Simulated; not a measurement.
The system is MnRh.

```
CELL_PARAMETERS angstrom
3.04400 0.00000 0.00000
0.00000 3.04400 0.00000
0.00000 0.00000 3.04400
ATOMIC_POSITIONS crystal
Rh 0.50000 0.50000 0.50000
Mn 0.00000 0.00000 0.00000
```

Base run:

| Quantity | Value |
| --- | --- |
| Program | unnamed code |
| Functional | PBE |
| Potentials or basis | built-in PAW |
| Cutoff | 420 eV (not typed: the program's choice for these potentials) |
| k mesh | 9 × 9 × 9 |
| Occupations | fermi-dirac, width 0.05 eV |
| Spin | collinear spin, antiferromagnetic start |
| Starting moments | [0.6, -4.0] μB |

Its results: band gap on the k mesh none (metal or under the smearing width); pressure -2.0 GPa.

Task: The run is repeated on the same cell with these changes: spin from collinear spin, antiferromagnetic start to no spin polarisation. What comes out?

Result: Band gap on the k mesh none (metal or under the smearing width); pressure -19.3 GPa.

Caveats: the starting moments weren't kept (some runs).

Timing: of two timed runs behind this (PBE single point; inputs of 2 atoms), the shorter took 0.44 s of wall time and the longer 1.1 s, on 2 threads of AMD EPYC 9R45 (Zen 5). The hosts were shared, and the program was a development build.
